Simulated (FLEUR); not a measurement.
Input of a FLEUR MaX-R8.1 (later development tree) run:

File inp.xml:

```xml
<?xml version="1.0" encoding="UTF-8" standalone="no"?>
<fleurInput fleurInputVersion="0.39">
   <comment>
      GeSe                                                                                                
   </comment>
   <calculationSetup>
      <cutoffs Kmax="3.8" Gmax="11.8" GmaxXC="11.8" numbands="0"/>
      <scfLoop itmax="60" minDistance="0.00001" maxIterBroyd="15" imix="Anderson" alpha="0.05" precondParam="0.0" spinf="2.0" sdNocoIR="T"/>
      <coreElectrons ctail="T" frcor="F" kcrel="0" coretail_lmax="0"/>
      <xcFunctional name="mjw" relativisticCorrections="F"/>
      <magnetism jspins="1"/>
      <soc l_soc="F" theta="0.0" phi="0.0" spav="F"/>
      <expertModes spex="0" secvar="F"/>
      <geometryOptimization l_f="F" forcealpha="1.0" forcemix="BFGS" epsdisp="0.00001" epsforce="0.00001"/>
      <ldaU l_linMix="F" mixParam="0.05" spinf="1.0"/>
   </calculationSetup>
   <cell>
      <bzIntegration valenceElectrons="152.0" mode="hist" fermiSmearingEnergy="0.00183747">
         <kPointListSelection listName="default-1"/>
         <!-- k-points included here -->
         <xi:include xmlns:xi="http://www.w3.org/2001/XInclude" href="kpts.xml"> </xi:include>
      </bzIntegration>
      <!-- symmetry operations included here -->
      <xi:include xmlns:xi="http://www.w3.org/2001/XInclude" href="sym.xml"> </xi:include>
      <bulkLattice scale="1.0">
         <bravaisMatrix>
            <row-1>   20.3901448844339974     0.0000000000000000     0.0000000000000000</row-1>
            <row-2>    0.0000000000000000     7.2187537959719990     0.0000000000000000</row-2>
            <row-3>    0.0000000000000000     0.0000000000000000     8.2770004257479997</row-3>
         </bravaisMatrix>
      </bulkLattice>
   </cell>
   <atomSpecies>
      <species name="Selenium (Se)" element="Se" atomicNumber="34">
         <mtSphere radius="2.22" gridPoints="735" logIncrement="0.017"/>
         <atomicCutoffs lmax="9" lnonsphr="7"/>
         <electronConfig flipSpins="F">
            <coreConfig>(1s1/2) (2s1/2) (2p1/2) (2p3/2) (3s1/2) (3p1/2) (3p3/2)</coreConfig>
            <valenceConfig>(3d3/2) (3d5/2) (4s1/2) (4p1/2) (4p3/2)</valenceConfig>
            <stateOccupation state="(4p1/2)" spinUp="0.666667" spinDown="0.666667"/>
            <stateOccupation state="(4p3/2)" spinUp="1.333333" spinDown="1.333333"/>
         </electronConfig>
         <energyParameters s="4" p="4" d="4" f="4"/>
         <lo type="SCLO" l="2" n="3" eDeriv="0"/>
         <lo type="SCLO" l="0" n="4" eDeriv="2"/>
         <lo type="SCLO" l="1" n="4" eDeriv="2"/>
         <lo type="SCLO" l="3" n="4" eDeriv="2"/>
      </species>
      <species name="Germanium (Ge)" element="Ge" atomicNumber="32">
         <mtSphere radius="2.22" gridPoints="735" logIncrement="0.017"/>
         <atomicCutoffs lmax="9" lnonsphr="7"/>
         <electronConfig flipSpins="F">
            <coreConfig>(1s1/2) (2s1/2) (2p1/2) (2p3/2)</coreConfig>
            <valenceConfig>(3s1/2) (3p1/2) (3p3/2) (4s1/2) (3d3/2) (3d5/2) (4p1/2) (4p3/2)</valenceConfig>
            <stateOccupation state="(4p1/2)" spinUp="0.333333" spinDown="0.333333"/>
            <stateOccupation state="(4p3/2)" spinUp="0.666667" spinDown="0.666667"/>
         </electronConfig>
         <energyParameters s="4" p="4" d="3" f="4"/>
         <lo type="SCLO" l="0" n="3" eDeriv="0"/>
         <lo type="SCLO" l="1" n="3" eDeriv="0"/>
         <lo type="SCLO" l="1" n="3" eDeriv="1"/>
         <lo type="HELO" l="2" n="4" eDeriv="0"/>
         <lo type="HELO" l="2" n="4" eDeriv="1"/>
         <lo type="SCLO" l="3" n="4" eDeriv="2"/>
      </species>
   </atomSpecies>
   <atomGroups>
      <atomGroup species="Selenium (Se)">
         <relPos label="                   1">.1480000000 1.000/4.000 -.4970000000</relPos>
         <relPos label="                   2">-.3520000000 1.000/4.000 -.0030000000</relPos>
         <relPos label="                   3">.3520000000 -1.000/4.000 .0030000000</relPos>
         <relPos label="                   4">-.1480000000 -1.000/4.000 .4970000000</relPos>
         <force calculate="T" relaxXYZ="TTT"/>
      </atomGroup>
      <atomGroup species="Germanium (Ge)">
         <relPos label="                   5">-.1210000000 1.000/4.000 .1060000000</relPos>
         <relPos label="                   6">.3790000000 1.000/4.000 .3940000000</relPos>
         <relPos label="                   7">-.3790000000 -1.000/4.000 -.3940000000</relPos>
         <relPos label="                   8">.1210000000 -1.000/4.000 -.1060000000</relPos>
         <force calculate="T" relaxXYZ="TTT"/>
      </atomGroup>
   </atomGroups>
   <output dos="F" band="F" slice="F">
      <checks vchk="F" cdinf="F"/>
      <bandDOS minEnergy="-.5*Htr" maxEnergy="0.5*Htr" sigma="0.015" storeEVData="T"/>
      <vacuumDOS vacdos="F" integ="F" star="F" nstars="0" locx1="0.0" locy1="0.0" locx2="0.0" locy2="0.0" nstm="0" tworkf="0.0"/>
      <unfoldingBand unfoldBand="F" supercellX="1" supercellY="1" supercellZ="1"/>
      <plotting iplot="0" polar="F">
         <plot TwoD="T" vec1="  1.0  0.0  0.0" vec2="  0.0  1.0  0.0" vec3="  0.0  0.0  1.0" zero="  0.0  0.0  0.0" file="plot"/>
      </plotting>
      <chargeDensitySlicing numkpt="0" minEigenval="0.0" maxEigenval="0.0" nnne="0" pallst="F"/>
      <specialOutput eonly="F"/>
      <moessbauerParams electricFieldGradient="T" isomerShift="T" coreHyperfine="T" valenceHyperfine="T"/>
      <magneticCircularDichroism mcd="F" energyLo="-10.0" energyUp="0.0"/>
   </output>
  <!-- We include the file relax.xml here to enable relaxations (see documentation) -->
  <xi:include xmlns:xi="http://www.w3.org/2001/XInclude" href="relax.xml"> <xi:fallback/> </xi:include>
</fleurInput>
```

Contents of crystal.txt:

```
GeSe
&input cartesian=F /
10.7900000000  0.0000000000  0.0000000000
0.0000000000  3.8200000000  0.0000000000
0.0000000000  0.0000000000  4.3800000000
1.8897261246
1.0 1.0 1.0

8
34 0.1480000000  0.2500000000  0.5030000000
34 0.6480000000  0.2500000000  0.9970000000
34 0.3520000000  0.7500000000  0.0030000000
34 0.8520000000  0.7500000000  0.4970000000
32 0.8790000000  0.2500000000  0.1060000000
32 0.3790000000  0.2500000000  0.3940000000
32 0.6210000000  0.7500000000  0.6060000000
32 0.1210000000  0.7500000000  0.8940000000

&kpt div1=3 div2=7 div3=6 gamma=T /
```

The input inp.xml (bands):

```
<?xml version="1.0" encoding="UTF-8" standalone="no"?>
<fleurInput fleurInputVersion="0.39">
   <comment>
      GeSe                                                                                                
   </comment>
   <calculationSetup>
      <cutoffs Kmax="3.8" Gmax="11.8" GmaxXC="11.8" numbands="0"/>
      <scfLoop itmax="60" minDistance="0.00001" maxIterBroyd="15" imix="Anderson" alpha="0.05" precondParam="0.0" spinf="2.0" sdNocoIR="T"/>
      <coreElectrons ctail="T" frcor="F" kcrel="0" coretail_lmax="0"/>
      <xcFunctional name="mjw" relativisticCorrections="F"/>
      <magnetism jspins="1"/>
      <soc l_soc="F" theta="0.0" phi="0.0" spav="F"/>
      <expertModes spex="0" secvar="F"/>
      <geometryOptimization l_f="F" forcealpha="1.0" forcemix="BFGS" epsdisp="0.00001" epsforce="0.00001"/>
      <ldaU l_linMix="F" mixParam="0.05" spinf="1.0"/>
   </calculationSetup>
   <cell>
      <bzIntegration valenceElectrons="152.0" mode="hist" fermiSmearingEnergy="0.00183747">
         <kPointListSelection listName="path-1"/>
         <!-- k-points included here -->
         <xi:include xmlns:xi="http://www.w3.org/2001/XInclude" href="kpts.xml"> </xi:include>
      </bzIntegration>
      <!-- symmetry operations included here -->
      <xi:include xmlns:xi="http://www.w3.org/2001/XInclude" href="sym.xml"> </xi:include>
      <bulkLattice scale="1.0">
         <bravaisMatrix>
            <row-1>   20.3901448844339974     0.0000000000000000     0.0000000000000000</row-1>
            <row-2>    0.0000000000000000     7.2187537959719990     0.0000000000000000</row-2>
            <row-3>    0.0000000000000000     0.0000000000000000     8.2770004257479997</row-3>
         </bravaisMatrix>
      </bulkLattice>
   </cell>
   <atomSpecies>
      <species name="Selenium (Se)" element="Se" atomicNumber="34">
         <mtSphere radius="2.22" gridPoints="735" logIncrement="0.017"/>
         <atomicCutoffs lmax="9" lnonsphr="7"/>
         <electronConfig flipSpins="F">
            <coreConfig>(1s1/2) (2s1/2) (2p1/2) (2p3/2) (3s1/2) (3p1/2) (3p3/2)</coreConfig>
            <valenceConfig>(3d3/2) (3d5/2) (4s1/2) (4p1/2) (4p3/2)</valenceConfig>
            <stateOccupation state="(4p1/2)" spinUp="0.666667" spinDown="0.666667"/>
            <stateOccupation state="(4p3/2)" spinUp="1.333333" spinDown="1.333333"/>
         </electronConfig>
         <energyParameters s="4" p="4" d="4" f="4"/>
         <lo type="SCLO" l="2" n="3" eDeriv="0"/>
         <lo type="SCLO" l="0" n="4" eDeriv="2"/>
         <lo type="SCLO" l="1" n="4" eDeriv="2"/>
         <lo type="SCLO" l="3" n="4" eDeriv="2"/>
      </species>
      <species name="Germanium (Ge)" element="Ge" atomicNumber="32">
         <mtSphere radius="2.22" gridPoints="735" logIncrement="0.017"/>
         <atomicCutoffs lmax="9" lnonsphr="7"/>
         <electronConfig flipSpins="F">
            <coreConfig>(1s1/2) (2s1/2) (2p1/2) (2p3/2)</coreConfig>
            <valenceConfig>(3s1/2) (3p1/2) (3p3/2) (4s1/2) (3d3/2) (3d5/2) (4p1/2) (4p3/2)</valenceConfig>
            <stateOccupation state="(4p1/2)" spinUp="0.333333" spinDown="0.333333"/>
            <stateOccupation state="(4p3/2)" spinUp="0.666667" spinDown="0.666667"/>
         </electronConfig>
         <energyParameters s="4" p="4" d="3" f="4"/>
         <lo type="SCLO" l="0" n="3" eDeriv="0"/>
         <lo type="SCLO" l="1" n="3" eDeriv="0"/>
         <lo type="SCLO" l="1" n="3" eDeriv="1"/>
         <lo type="HELO" l="2" n="4" eDeriv="0"/>
         <lo type="HELO" l="2" n="4" eDeriv="1"/>
         <lo type="SCLO" l="3" n="4" eDeriv="2"/>
      </species>
   </atomSpecies>
   <atomGroups>
      <atomGroup species="Selenium (Se)">
         <relPos label="                   1">.1480000000 1.000/4.000 -.4970000000</relPos>
         <relPos label="                   2">-.3520000000 1.000/4.000 -.0030000000</relPos>
         <relPos label="                   3">.3520000000 -1.000/4.000 .0030000000</relPos>
         <relPos label="                   4">-.1480000000 -1.000/4.000 .4970000000</relPos>
         <force calculate="T" relaxXYZ="TTT"/>
      </atomGroup>
      <atomGroup species="Germanium (Ge)">
         <relPos label="                   5">-.1210000000 1.000/4.000 .1060000000</relPos>
         <relPos label="                   6">.3790000000 1.000/4.000 .3940000000</relPos>
         <relPos label="                   7">-.3790000000 -1.000/4.000 -.3940000000</relPos>
         <relPos label="                   8">.1210000000 -1.000/4.000 -.1060000000</relPos>
         <force calculate="T" relaxXYZ="TTT"/>
      </atomGroup>
   </atomGroups>
   <output dos="F" band="T" slice="F">
      <checks vchk="F" cdinf="F"/>
      <bandDOS minEnergy="-.5*Htr" maxEnergy="0.5*Htr" sigma="0.015" storeEVData="T"/>
      <vacuumDOS vacdos="F" integ="F" star="F" nstars="0" locx1="0.0" locy1="0.0" locx2="0.0" locy2="0.0" nstm="0" tworkf="0.0"/>
      <unfoldingBand unfoldBand="F" supercellX="1" supercellY="1" supercellZ="1"/>
      <plotting iplot="0" polar="F">
         <plot TwoD="T" vec1="  1.0  0.0  0.0" vec2="  0.0  1.0  0.0" vec3="  0.0  0.0  1.0" zero="  0.0  0.0  0.0" file="plot"/>
      </plotting>
      <chargeDensitySlicing numkpt="0" minEigenval="0.0" maxEigenval="0.0" nnne="0" pallst="F"/>
      <specialOutput eonly="F"/>
      <moessbauerParams electricFieldGradient="T" isomerShift="T" coreHyperfine="T" valenceHyperfine="T"/>
      <magneticCircularDichroism mcd="F" energyLo="-10.0" energyUp="0.0"/>
   </output>
  <!-- We include the file relax.xml here to enable relaxations (see documentation) -->
  <xi:include xmlns:xi="http://www.w3.org/2001/XInclude" href="relax.xml"> <xi:fallback/> </xi:include>
</fleurInput>
```

Potentials or basis: all-electron, FLAPW.

Run with:

```sh
$ inpgen -f crystal.txt -profile fastHighL
$ # inp.xml edited to the form shown
$ fleur_MPI
$ fleur_MPI   # second run, on inp.xml (bands)
```

Problem. Predict the band gap along the path.

Solution. 0.62 eV, indirect (least direct gap 0.68 eV).

Problem. Predict the band gap on the k mesh.

Solution. 0.57 eV, indirect (least direct gap 0.68 eV).

Core levels (eV from the Fermi level):
```tsv
atom	levels
1 Se	1s1/2 -12473.7, 2s1/2 -1598.3, 2p1/2 -1434.7, 2p3/2 -1393.0, 3s1/2 -207.1, 3p1/2 -151.1, 3p3/2 -145.2
2 Se	1s1/2 -12473.7, 2s1/2 -1598.3, 2p1/2 -1434.7, 2p3/2 -1393.0, 3s1/2 -207.1, 3p1/2 -151.1, 3p3/2 -145.2
3 Se	1s1/2 -12473.7, 2s1/2 -1598.3, 2p1/2 -1434.7, 2p3/2 -1393.0, 3s1/2 -207.1, 3p1/2 -151.1, 3p3/2 -145.2
4 Se	1s1/2 -12473.7, 2s1/2 -1598.3, 2p1/2 -1434.7, 2p3/2 -1393.0, 3s1/2 -207.1, 3p1/2 -151.1, 3p3/2 -145.2
5 Ge	1s1/2 -10933.4, 2s1/2 -1364.3, 2p1/2 -1214.4, 2p3/2 -1182.6
6 Ge	1s1/2 -10933.4, 2s1/2 -1364.3, 2p1/2 -1214.4, 2p3/2 -1182.6
```

Run time: the MJW band structure behind this (8 atoms in its input) took 10 min of wall time on one thread of Arm Neoverse V2. Launch command: `inpgen -f crystal.txt -profile fastHighL; fleur_MPI; fleur_MPI (bands)`. The host was shared, so the time is rough.
